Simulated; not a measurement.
Runs of the program on FeI2. The structure is trigonal, space group P-3m1 (No. 164). Conventional cell: a = 4.040 Å, b = 4.040 Å, c = 6.750 Å, α = 90.00°, β = 90.00°, γ = 120.00°. I (site symmetry 3m) has 3 Fe at 2.88 Å as nearest neighbours. Around Fe (site symmetry -3m) lie 6 I at 2.88 Å.

```csv
task,level,cell,k mesh,smearing,atoms under strain,gap on the mesh (eV),pressure (GPa),moment (μB)
single point,PBE,as given,8 × 8 × 4,gaussian 0.03 eV,-,none,(a),4.00
phonons,LDA,as given,6 × 6 × 3,fermi-dirac 0.05 eV,-,none,-,4.00
elastic constants,LDA,as given,6 × 6 × 3,fermi-dirac 0.05 eV,relaxed,none,-2.6,4.00
relaxation of cell and atoms,BLYP+D3(BJ),relaxed,8 × 8 × 4,fermi-dirac 0.05 eV,-,-,0.0,4.00
```

Alike in all rows: potentials or basis built-in PAW; spin collinear, ferromagnetic start; cutoff (eV) 420.

Problem. Fill in the values left out.

Solution. (a) -1.2.

Caveats: semilocal functionals often make such compounds metallic where correlation or magnetic order opens a gap, which also shifts bond lengths (some runs); the PAW data sets come from PBE, with cores solved anew for the run's functional, which leaves a small shift of forces and pressure (some runs); this functional lacks dispersion, which binds the layers, so the pressure and a relaxed spacing across them are unreliable (some runs); elastic constants of metals need much finer meshes, so these are rough (some runs); the plane-wave basis is chosen anew once the cell has moved, so the energies of steps on either side of that aren't comparable (some runs).

A k mesh can miss the band edges, and the runs leave out spin-orbit coupling on I.

A gap of «none» marks a metal or a gap under the smearing width.

Wall-clock times: PBE single point (3 atoms), 2.8 s; LDA phonon run, 18 s; LDA elastic-constant run (3 atoms), 39 s; BLYP+D3(BJ) cell relaxation (3 atoms), 54 s. They ran on 2 threads of AMD EPYC 9R45 (Zen 5) or Intel Xeon Platinum 8175M (Skylake/Cascade Lake). Launch command: `dft run input.yaml --threads 2 --pin off --max-ram 5632MiB --backend cpu --events-out ev --progress --plain --runs-dir out`. The times give a sense of scale, and aren't a controlled comparison. The hosts were shared with other jobs. The program was a development build.
